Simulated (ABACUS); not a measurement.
MgRh:

```xyz
2
Lattice="3.0992 0.0000 0.0000 0.0000 3.0992 0.0000 0.0000 0.0000 3.0992" Properties=species:S:1:pos:R:3 pbc="T T T"
Rh    1.5496    1.5496    1.5496
Mg    0.0000    0.0000    0.0000
```

Base run:

| Property | Result |
| --- | --- |
| Program | ABACUS 3.10.1 |
| Functional | PBE |
| Potentials or basis | PseudoDojo NC SR 0.4.1 PBE standard |
| Cutoff | 1361 eV |
| Density cutoff | 5442 eV |
| Basis | DZP LCAO (the cutoffs set its grid) |
| k mesh | 9 × 9 × 9 |
| Occupations | fermi-dirac, width 0.05 eV |
| Spin | no spin polarisation |

Its results: band gap on the k mesh none (metal or under the smearing width); pressure 4.2 GPa.

Question: The run is repeated on the same cell with these changes: basis from DZP LCAO (the cutoffs set its grid) to TZDP LCAO (the cutoffs set its grid); orbital files from Rh Rh_confined-atom_7au_3s2p2d1f.orb, Mg Mg_confined-atom_8au_3s2p1d.orb to Rh Rh_confined-atom_7au_4s3p3d1f.orb, Mg Mg_confined-atom_8au_4s3p2d1f.orb. What comes out?

Answer: Band gap on the k mesh none (metal or under the smearing width); pressure 3.0 GPa.

Caveats: the atomic orbitals were generated for these runs and aren't a published set; the basis of atomic orbitals isn't converged, which shifts pressures, moduli and gaps.

Of two timed runs behind this (PBE single point; inputs of 2 atoms), the shorter needed 5.1 s of wall time and the longer 10 s, on 4 MPI ranks of AMD EPYC 7B13 (Zen 3). Launch command: `OMP_NUM_THREADS=1 mpirun -np 4 abacus > log`. The hosts were shared with other jobs, which can slow a run.
